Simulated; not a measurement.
## MgAu under pressure: fit and missing row

MgAu, Pm-3m, a = 3.306 Å. The structure is a COD entry; whether it is the stable form wasn't checked. The program: PBE, PAW, 420 eV, Γ-centred 14×14×14 mesh on 2 atoms, Gaussian smearing 0.10 eV; no spin polarisation. Cell and atoms are relaxed at each pressure, and no other structure is tried, so the rows at high pressure may lie past a change of phase.

```
V (Å³/atom) P (GPa)
          ?    90.00
     13.414    50.00
     14.912    24.99
     16.154    11.99
     17.286     4.00
     17.847     1.00
     18.059     0.01
     18.289    -1.00
```

Q: Take V0 = 18.059 Å³/atom, count pressures from its P0 = 0.01 GPa, fit the third-order Birch–Murnaghan form to the other rows, and predict the missing volume.

A: With the Eulerian strain f = ½[(V0/V)^(2/3) − 1] and y = (P − P0)/[3f(1 + 2f)^(5/2)], the form is the line y = B0 + 1.5 B0 (B0′ − 4) f. Rows (f, y): 0.10962, 92.6; 0.06808, 88.9; 0.03857, 86.0; 0.01480, 83.5; 0.00395, 81.9; -0.00420, 81.9. Means f = 0.03847, y = 85.800; Σ(Δf)² = 0.009512, ΣΔfΔy = 0.9311; the slope is their ratio. y = 82.03 + 97.89 f GPa, so B0 = 82.0 GPa and B0′ = 4 + 2 × (97.89)/(3 × 82.03) = 4.80. P = 90.00 GPa is met at f = 0.15620 (y = 97.32), so V = V0 (1 + 2f)^(−3/2) = 12.011 Å³/atom. The run gave 11.991 Å³/atom, so the fit is 0.020 Å³/atom too high, 0.32 % of the span of the series, against an rms of 0.003 Å³/atom on the fitted rows. The row lies outside the fitted range. The points of y bend away from a line: a fourth-order term fitted to them gives P = 90.06 GPa at this row's volume (the line 90.74, the run 90.00).

Spin–orbit coupling is left out, which can shift energies with elements as heavy as these.

Run times: 8 of the runs behind this (inputs of 2 atoms) needed 5.7 to 20 s of wall time each (median 18 s), on 1 to 4 threads of Arm Neoverse V1 (where recorded). Among them: PBE cell relaxation, 5.7 s on 4 threads. Some hosts were shared, and the program was a development build.
